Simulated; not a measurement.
Debugging a phonon calculation by linear response of BN, space group P6_3/mmc (the Python package of the program (0.2.0)).

Contents of `bn.xyz`:
```text
4
Lattice="2.49824 0.0 0.0 -1.24912 2.1635393 0.0 0.0 0.0 6.6357" Properties=species:S:1:pos:R:3 pbc="T T T"
B    -0.00000000    1.44235954    1.65892500
B     1.24912000    0.72117977    4.97677500
N    -0.00000000    1.44235954    4.97677500
N     1.24912000    0.72117977    1.65892500
```

Script `dfpt.py`:
```python
'''DFPT phonons of BN.'''

from pathlib import Path

import dft as az
import numpy as np

params = {
    'xc': 'PBE',
    'occupations': 'fixed',
    'max_iterations': 75,
    'kmesh': (12, 12, 4),
}


def main() -> None:
    system = az.Crystal.from_extxyz('bn.xyz')

    calc = system.calculation()
    calc = calc.functional(params['xc'])
    calc = calc.occupations(params['occupations'])
    calc = calc.basis(16 * az.Ha)
    calc = calc.spin('collinear', total=12, lock='hard')
    calc = calc.scf(max_iterations=params['max_iterations'])
    calc = calc.kpoints(*params['kmesh'])
    calc = calc.phonons('dfpt', dielectric=True, lo_to_directions=[(1, 0, 0)])
    result = calc.run(threads=1, runs_dir='runs')
    ph = result.phonons

    print('Gamma modes (1/cm):', ' '.join(f'{w:.1f}' for w in ph.gamma_omega_inv_cm))
    print('in meV:', ' '.join(f'{w * 0.1239842:.2f}' for w in ph.gamma_omega_inv_cm))
    field = result.phonons_dielectric
    print('eps_inf diagonal:', np.round(np.diag(field.eps_inf), 3))
    for site, z in zip(result.lattice.sites, field.zstar_e):
        print(f'Born charge {site.symbol:2s}', np.round(np.diag(z), 3) + 0.0)
    rows = (Path(result.output_folder) / 'results' / 'optical_modes.tsv').read_text().splitlines()
    for line in rows:
        if not line.startswith('#'):
            print('  '.join(f'{float(v):.3f}' for v in line.split()[:8]))


if __name__ == '__main__':
    main()
```

```console
$ python dfpt.py
DeckWarning: phonons.dielectric: true without phonons.rigid_motions: the static dielectric tensor ε⁰ will be withheld (ε∞, Z* and the rows of modes are given); for a crystal or a slab, whose only rigid motions are the translations, set phonons.rigid_motions: translations
RunWarning: a single point of the input's cell can leave the moments in the input for a lower state (scf.lower_state_search): this run first made a single point of its cell. This run's own SCFs start from the density of the state that the single point found, with the moments in the input. The single point stayed on the moments in the input. Of the state that the single point found these notices stand: band_overlap_at_count.
RunWarning: iter 1: σ=0 fill of 14 bands saw a band overlap (occupied 16.5124 eV > unoccupied 12.4494 eV) — on an unconverged iterate often a transient of an unconverged empty band; one that stands at the close is told there (band_overlap_at_count); if the run fails to converge, the spectrum is likely genuinely metallic at σ=0 — use a smearing of finite width or the tetrahedron method (which not every kind of run takes: see the entry of scf.occupations.method in the input reference), with at least one empty band (raise scf.n_extra_bands, or leave it out; where the count is already the smallest k-point's plane-wave count, raise basis.ecutwfc first)
RunWarning: the bands overlap at the fill by count (14 filled at each k-point of a channel): the highest filled level, 16.512405 eV at k-index 126 in the ↑ solve channel, stands 4.0630 eV over the lowest empty one, 12.449414 eV at k-index 0 in the ↑ solve channel, so that a fill of the lowest levels lies lower and no gap is reported. A metal, or a carrier in a host's bands, wants a smearing of finite width or the tetrahedron method (`scf.occupations.method`). A defect's level that its images broaden is meant whole, and this fill is then the right one; a shifted mesh or single k-points narrow the overlap. Unless the moment is held, both spin channels have one count: a state with a net moment wants it held (`magnetization.spin_locking.lock_magnetization: hard`). A magnetic insulator that has lost its moments can overlap so too
RunWarning: response: filled and empty bands overlap between k-points by at least 4.105261 eV. The response is that of the bands as a fill by count takes them. With its lowest levels filled, this crystal is a metal, whose carriers screen fields and displacements
Traceback (most recent call last):
  File "dfpt.py", line 43, in <module>
    main()
    ~~~~^^
  File "dfpt.py", line 27, in main
    result = calc.run(threads=1, runs_dir='runs')
  ...
dft.StepError: the field response needs the Berry phase's gradient on the k-mesh, which is undefined here: in spin channel 0, the occupied spaces of the k-point (-0.0833, 0.0833, 0.0000) (fractional) and its neighbour (-0.0833, 0.0833, 0.0000) away have decoupled. A denser mesh along that step (kpoints.mp_grid for the run's own mesh) may help, unless the gap nearly closes between the two points
The last result that the run could keep is in <dir> where next_state_free_energy_ev on a file's second line is a number, the run has left its state, where lower_state_in_no_save there is true it has gone on to a lower one that no save has, where lower_state_not_kept there is true it has shown a lower one that it does not keep, where withdrawn there is true it has taken that telling back, where relaxation_convergence_pending there is true the relaxation had not been seen to end on it, where checkpoint_pending there is true a resume need not go on from it, and where ended_on there is non_converged, with further_exchange_loops ahead (goes_on_to, as later_telling there has it, where it stands), the run gives no result, that one neither; one whose goes_on_to is unconverged_end is of a structure not shown to be relaxed.
$ echo $?
1
```
(Warnings from the package without file and line; library frames cut from the traceback.)

Find the fault and give the corrected script.

The fault: an unphysical total moment is held. The change:

```diff
--- before
+++ after
@@ -22,3 +22,2 @@
     calc = calc.basis(16 * az.Ha)
-    calc = calc.spin('collinear', total=12, lock='hard')
     calc = calc.scf(max_iterations=params['max_iterations'])
```

With that change:

```console
$ python dfpt.py
DeckWarning: phonons.dielectric: true without phonons.rigid_motions: the static dielectric tensor ε⁰ will be withheld (ε∞, Z* and the rows of modes are given); for a crystal or a slab, whose only [...]
Gamma modes (1/cm): 0.0 0.0 0.0 45.2 45.2 123.5 742.0 793.8 1372.2 1372.2 1372.2 1372.2
in meV: 0.00 0.00 0.00 5.61 5.61 15.31 92.00 98.42 170.13 170.13 170.13 170.13
eps_inf diagonal: [4.738 4.738 2.689]
Born charge B  [2.712 2.712 0.744]
Born charge B  [2.712 2.712 0.744]
Born charge N  [-2.712 -2.712 -0.744]
Born charge N  [-2.712 -2.712 -0.744]
0.000  0.000  0.000  45.240  2.000  0.000  0.000  -0.000
0.000  0.000  0.000  123.456  1.000  0.000  0.000  0.000
0.000  0.000  0.000  742.002  1.000  4.184  0.000  0.000
0.000  0.000  0.000  793.771  1.000  0.000  0.000  0.000
0.000  0.000  0.000  1372.153  2.000  0.000  0.000  -0.000
0.000  0.000  0.000  1372.206  2.000  111.219  2.410  -0.000
0.866  0.500  0.000  45.240  2.000  0.000  0.000  0.000
0.866  0.500  0.000  123.456  1.000  0.000  0.000  -0.000
0.866  0.500  0.000  742.002  1.000  4.184  0.000  -0.000
0.866  0.500  0.000  793.771  1.000  0.000  0.000  -0.000
0.866  0.500  0.000  1372.153  2.000  0.000  0.000  -0.000
0.866  0.500  0.000  1372.206  1.000  55.609  0.603  -1.044
0.866  0.500  0.000  1606.542  1.000  55.609  1.808  1.044
```
(Warnings from the package without file and line, shortened.)

What to keep in mind:
- The cell isn't relaxed first, so the values belong to this volume.
- Of the deposited cell: the entry's cell lengths or inner coordinates differ somewhat from later room-temperature determinations.
- The structure is a deposited one; some such entries were measured under pressure or heat, so a shift against it needn't be the functional's error alone.
- The structure is taken as given; imaginary modes can come from an unrelaxed or unstable start.
- Finished in 39 s on 1 thread of AMD EPYC 7B13 (Zen 3) (shared host), peak memory 0.68 GiB.
